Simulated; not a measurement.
# ZrO: what changed settings do

The reference input for the program (plane-wave DFT with PAW):

```yaml
crystal:
  lattice:
    - [0.0, 2.312692, 2.312692]
    - [2.312692, 0.0, 2.312692]
    - [2.312692, 2.312692, 0.0]
  atoms:
    - { symbol: Zr, position: [0.0, 0.0, 0.0] }
    - { symbol: O, position: [0.5, 0.5, 0.5] }
basis:
  ecutwfc: 420
kpoints:
  mp_grid: { grid: [8, 8, 8] }
hamiltonian:
  xc: pbe
scf:
  occupations: { method: gaussian, width: 0.1 }
output:
  forces: true
  stress: true
  eigenvalues: true
```

Command:

```bash
dft run input.yaml --threads 1 --pin off --max-ram 1331MiB --backend cpu --events-out ev --progress --plain --runs-dir out
```

The run converges in 6 SCF iterations on 29 irreducible k-points: pressure -2.65 GPa, no gap.

Settings here are deliberately varied, not converged. Each trial's input is given as a difference from the reference's; energies are extrapolated to zero smearing where there is one, and pressure is positive in compression.

**Question.** Trial 1:

```diff
 basis:
-  ecutwfc: 420
+  ecutwfc: "13 Ha"
```

What does the program give?

**Answer.** The run converges in 6 SCF iterations on 29 irreducible k-points: energy 36.0 meV per atom above the reference, pressure -2.63 GPa, no gap. It warns that the cutoff lies under the recommended one, 420 eV for these potentials.

**Question.** Trial 2:

```diff
 hamiltonian:
+  hubbard: { sites: [{ species: Zr, l: d, u_eff: 0.88 }] }
```

What does the program give?

**Answer.** The run converges in 7 SCF iterations on 29 irreducible k-points: pressure -1.41 GPa, no gap. It warns that the count of filled bands differs between k-points. Under a U the state reached may not be the lowest.

**Question.** Trial 3:

```diff
 hamiltonian:
+  dispersion: d3bjatm
 output:
-  eigenvalues: true
+  eigenvalues: false
```

What happens?

**Answer.** The run converges in 6 SCF iterations on 29 irreducible k-points: pressure -6.90 GPa.

**Question.** Trial 4 (volume scaled far):

```diff
 crystal:
   lattice:
-    - [0.0, 2.312692, 2.312692]
-    - [2.312692, 0.0, 2.312692]
-    - [2.312692, 2.312692, 0.0]
+    - [0.0, 1.1407177869, 1.1407177869]
+    - [1.1407177869, 0.0, 1.1407177869]
+    - [1.1407177869, 1.1407177869, 0.0]
 hamiltonian:
-  xc: pbe
+  xc: blyp
 scf:
+  max_iter: 71
+accuracy: high
```

What does the program give?

**Answer.** The run converges in 10 SCF iterations on 29 irreducible k-points: pressure 30607 GPa, no gap.

**Question.** Trial 5 (volume scaled):

```diff
 crystal:
   lattice:
-    - [0.0, 2.312692, 2.312692]
-    - [2.312692, 0.0, 2.312692]
-    - [2.312692, 2.312692, 0.0]
+    - [0.0, 2.3506117232, 2.3506117232]
+    - [2.3506117232, 0.0, 2.3506117232]
+    - [2.3506117232, 2.3506117232, 0.0]
 basis:
-  ecutwfc: 420
+  ecutwfc: 590
 kpoints:
-  mp_grid: { grid: [8, 8, 8] }
+  mp_grid: { grid: [6, 6, 6] }
 hamiltonian:
+  dispersion: d3bjatm
 scf:
+  max_iter: 100
 output:
-  forces: true
+  forces: false
+relax:
+  adjacent_minimum: "off"
+  f_tol: 0.02
+  max_steps: 30
```

How does this run end?

**Answer.** The relaxation ends after 1 step and 6 SCF iterations, 0.00 meV per atom in free energy under its start, at 12.99 Å³/atom: pressure -15.34 GPa, no gap. It warns that the SCF threshold is loose for the stress.

**Question.** Trial 6:

```diff
+accuracy: high
+magnetization:
+  spin_polarized: true
+  initial_magnetization: 5.0
+  spin_locking: { lock_magnetization: hard }
```

What does the program give?

**Answer.** The run converges in 9 SCF iterations on 29 irreducible k-points: energy 7.09 eV per atom above the reference, pressure 90.08 GPa, no gap, cell moment 5.00 μB. It warns that an atom started with the most moment that its open shells hold, not with the one typed; that the SCF threshold is loose for the stress.

**Question.** Trial 7:

```diff
 crystal:
   atoms:
-    - { symbol: Zr, position: [0.0, 0.0, 0.0] }
+    - { symbol: Zr, position: [0.0, 0.0, 0.0], spin: 4.0 }
 scf:
+  lower_state_search: "off"
 output:
+  populations: true
+magnetization:
+  spin_polarized: true
```

How does this run end?

**Answer.** The run converges in 16 SCF iterations on 29 irreducible k-points: the reference's energy to 0.01 meV per atom, pressure -2.65 GPa, no gap, cell moment 0.00 μB. It warns that the starting moments were lost.

**Question.** Trial 8:

```diff
-basis:
-  ecutwfc: 420
+basis: {}
 hamiltonian:
-  xc: pbe
+  xc: revpbe
+  pseudopotentials: { kind: nc }
 scf:
-  occupations: { method: gaussian, width: 0.1 }
+  occupations: { method: tetrahedron_uncorrected }
+  mixing: { algorithm: anderson, beta: 0.9, ndim: 20 }
+  max_iter: 73
```

What happens?

**Answer.** The run converges in 7 SCF iterations on 29 irreducible k-points: at 1240 eV, the cutoff that these potentials take when none is typed, pressure -0.27 GPa, no gap. It warns that the printed bands weren't solved further after the SCF.

Wall times with 2 atoms in the input: PBE+D3(BJ)+ATM single point, 2 s; PBE+D3(BJ)+ATM relaxation, 2.3 s; PBE single point (4 runs), 1.6 to 5.2 s each; BLYP single point, 3.6 s; PBE+U single point, 3.9 s; revPBE single point, 4.3 s. They ran on one thread (processor not recorded). This isn't a like-for-like benchmark. The program was a development build.
